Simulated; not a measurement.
MnS:

```xyz
2
Lattice="0.0000 2.6045 2.6045 2.6045 0.0000 2.6045 2.6045 2.6045 0.0000" Properties=species:S:1:pos:R:3 pbc="T T T"
Mn    0.0000    0.0000    0.0000
S     2.6045    2.6045    2.6045
```

| Property | Result |
| --- | --- |
| Program | unnamed code |
| Task | relaxation of cell and atoms |
| Functional | PBEsol |
| Dispersion | D4 |
| Potentials or basis | built-in PAW |
| Cutoff | 420 eV (not typed: the program's choice for these potentials) |
| k mesh | 9 × 9 × 9 |
| Occupations | fermi-dirac, width 0.05 eV |
| Spin | collinear spin, ferromagnetic start |
| Starting moments | [4.0, 0.0] μB |

At the start: volume 17.67 Å³/atom.

Question: Where does the relaxation end?

Answer: It ends after 7 steps and the volume is 14.45 Å³/atom (-18.2 %); space group Fm-3m (No. 225, to 0.05 Å); moment 3.94 μB per cell.

Step by step:
| step | energy change (eV) | largest force (eV/Å) | volume (Å³) |
| --- | --- | --- | --- |
| 1 | 0.0000 | 0.0000 | 35.33 |
| 2 | -0.1611 | 0.0000 | 31.83 |
| 3 | -0.2155 | 0.0000 | 27.88 |
| 4 | -0.2249 | 0.0000 | 29.35 |
| 5 | -0.2272 | 0.0000 | 28.78 |
| 6 | -0.2273 | 0.0000 | 28.90 |
| 7 | -0.2261 | 0.0000 | 28.90 |

Final structure:
```cif
data_structure
_symmetry_space_group_name_H-M 'P 1'
_symmetry_Int_Tables_number 1
_cell_length_a 3.4446
_cell_length_b 3.4446
_cell_length_c 3.4446
_cell_angle_alpha 60.000
_cell_angle_beta 60.000
_cell_angle_gamma 60.000
_cell_volume 28.90
loop_
_atom_site_label
_atom_site_type_symbol
_atom_site_fract_x
_atom_site_fract_y
_atom_site_fract_z
_atom_site_occupancy
Mn1 Mn 0.00000 0.00000 0.00000 1
S1 S 0.50000 0.50000 0.50000 1
```

Caveat: the volume moved by over 15 %; the plane-wave basis is chosen anew once the cell has moved, so the energies of steps on either side of that aren't comparable; the volume moved by -18 % from the deposited cell, more than functionals usually miss; a cell with one magnetic atom can't hold antiferromagnetic order, which such compounds often take; pairwise dispersion overbinds metals, which lowers pressure and volume; the PAW data sets come from PBE, with cores solved anew for the run's functional, which leaves a small shift of forces and pressure.

Time and hardware: the PBEsol+D4 cell relaxation behind this (2 atoms in its input) needed 4.8 s (wall time) on 2 threads of AMD EPYC 9B45 (Zen 5), with a peak memory of 0.41 GiB. Launch command: `dft run input.yaml --threads 2 --pin off --max-ram 5120MiB --backend cpu --events-out ev --progress --plain --runs-dir out`. The host was shared with other jobs. The program was a development build.
